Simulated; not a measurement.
# LaSbTe (P4/nmm): equation of state

The task here is to estimate one member of a computed series from the others.

Method: DFT r²SCAN, scalar-relativistic, plane waves, PAW.

## The starting structure

The structure is tetragonal, space group P4/nmm (No. 129). The conventional cell has a = 4.419 Å, b = 4.419 Å, c = 9.716 Å, α = 90.00°, β = 90.00°, γ = 90.00°. Around La (site symmetry 4mm) lie 5 Te at 3.26 to 3.39 Å and 4 Sb at 3.49 Å. Sb (site symmetry -4m2) has 4 Sb at 3.12 Å and 4 La at 3.49 Å as nearest neighbours. Te (site symmetry 4mm) is surrounded by 5 La at 3.26 to 3.39 Å.

Structure file:

```cif
data_structure
_symmetry_space_group_name_H-M 'P4/nmm:1'
_symmetry_Int_Tables_number 129
_cell_length_a 4.4191
_cell_length_b 4.4191
_cell_length_c 9.7163
_cell_angle_alpha 90.000
_cell_angle_beta 90.000
_cell_angle_gamma 90.000
_cell_volume 189.75
loop_
_atom_site_label
_atom_site_type_symbol
_atom_site_symmetry_multiplicity
_atom_site_Wyckoff_symbol
_atom_site_fract_x
_atom_site_fract_y
_atom_site_fract_z
_atom_site_occupancy
La1 La 2 c 0.00000 0.50000 0.72170 1
Sb1 Sb 2 a 0.00000 0.00000 0.00000 1
Te1 Te 2 c 0.00000 0.50000 0.37284 1
```

An earlier run at r²SCAN left this cell at 31.625 Å³/atom and 0.00 GPa (10×10×4 mesh).

Volume factors to run: 0.980, 1.020, 0.960, 1.040.

Set-up of the first run:

Input file input.yaml:

```yaml
crystal:
  lattice:
    - [4.3894889547, 0.0, 0.0]
    - [0.0, 4.3894889547, 0.0]
    - [0.0, 0.0, 9.6510625408]
  atoms:
    - { symbol: La, position: [0.0, 0.5, 0.7216993939] }
    - { symbol: La, position: [0.5, 0.0, 0.2783006061] }
    - { symbol: Sb, position: [0.0, 0.0, 0.0] }
    - { symbol: Sb, position: [0.5, 0.5, 0.0] }
    - { symbol: Te, position: [0.0, 0.5, 0.3728362238] }
    - { symbol: Te, position: [0.5, 0.0, 0.6271637762] }
basis:
  ecutwfc: 500
  ecutrho_ratio: 4
kpoints:
  mp_grid: { grid: [10, 10, 4] }
hamiltonian:
  xc: r2scan
scf:
  occupations: { method: gaussian, width: 0.05 }
output:
  forces: true
  stress: true
  eigenvalues: true
relax:
  f_tol: 0.01
  max_steps: 40
  cell: { stress_tol: 0.1, fix: [volume] }
```

Launch:

```sh
dft run input.yaml --threads 4 --pin off --max-ram 10240MiB --backend cpu --events-out ev --progress --plain --runs-dir out
```

Steps of the session up to this table: Volume × 0.980; At 1.020 of the relaxed volume; Volume × 0.960; Volume × 1.040.

One table of the session follows, with a row left open; its other results are not shown here.

It belongs to the step «Energy and pressure against volume». 

```
volume (Å³/atom)  energy (meV/atom)  pressure (GPa)
          30.360               9.61            2.53
          30.992               2.32            1.20
          31.625               0.00            0.00
          32.257                  ?               ?
          32.890               8.25           -2.04
```

Estimate the missing values for volume (Å³/atom) = 32.257.

Worked estimate for «energy (meV/atom)». A straight line through the neighbours (31.625, 0.00) and (32.890, 8.25) gives 0.00 + (8.25 − 0.00) × (32.257 − 31.625) / (32.890 − 31.625) = 4.12; a parabola fitted to 3 rows on both sides gives 1.97.

**Answer.** energy (meV/atom): 2.11; pressure (GPa): -1.07. In «energy (meV/atom)» the line misses by +2.01 and the parabola by -0.14.

Wall times with 6 atoms in the input, where recorded: r2SCAN single point, 81 s; r2SCAN fixed-volume relaxation (4 runs), 82 s to 1.7 min each. They ran on 4 threads of Intel Xeon at 2.7 GHz. The times give a sense of scale, and aren't a controlled comparison. The hosts were shared with other jobs. The program was a development build.
